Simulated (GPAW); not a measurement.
Crystal: CuO.

```
Cu O
1.0
     1.99097   -2.15355    0.00000
     1.99097    2.15355    0.00000
     0.00000    0.00000    5.15593
Cu O
2 2
Direct
  0.50000 0.00000 0.00000
  0.00000 0.50000 0.50000
  0.50000 0.50000 0.25000
  0.50000 0.50000 0.75000
```

Measurements of this composition are mostly on another form, of space group No. 15.

```yaml
Program: GPAW 26.7.0
Task: relaxation of cell and atoms
Functional: TASK
Potentials_or_basis: GPAW PAW data sets (gpaw-data 1.2.1)
Cutoff: 800 eV
Basis: pw
k_mesh: 6 × 6 × 3
Occupations: fermi-dirac, width 0.05 eV
Spin: no spin polarisation
```

At the start: pressure 7.3 GPa; volume 11.05 Å³/atom.

Problem. Where does the relaxation end?

Solution. Over 8 steps the energy falls by 14.6 meV/atom and the volume is 11.54 Å³/atom (+4.4 %); space group Cccm (No. 66, to 0.05 Å).

Step by step:
```tsv
step	energy change (eV)	largest force (eV/Å)	pressure (GPa)	volume (Å³)
1	0.0000	0.0001	7.33	44.21
2	-0.0127	0.0001	6.35	44.45
3	-0.0579	0.0008	0.24	46.13
4	-0.0583	0.0006	-0.06	46.22
5	-0.0583	0.0005	-0.09	46.23
6	-0.0584	0.0008	-0.17	46.24
7	-0.0584	0.0017	-0.15	46.22
8	-0.0584	0.0020	-0.06	46.17
```

Final structure:
```
Cu O
1.0
     2.01115   -2.17302    0.00000
     2.01117    2.17303    0.00000
     0.00000    0.00000    5.28266
Cu O
2 2
Cartesian
  1.0056 -1.0865 0.0000
  1.0056 1.0865 2.6413
  2.0112 0.0000 1.3209
  2.0112 0.0000 3.9618
```

Caveat: the k mesh is coarse (spacing up to 0.41 Å⁻¹), so the values aren't converged; with this Cu data set, volumes or pressures lay over 1.5 % or 2 GPa off other programs in two to four cells of ten; the real-space grid changes only in steps as the cell moves; the PAW data sets were made with another functional, which shifts forces and pressure a little; the run has no spin polarisation.

Run time: the TASK cell relaxation behind this (4 atoms in its input) took 26 min of wall time on one thread of Arm Neoverse V2. The host was shared, so the time is rough.
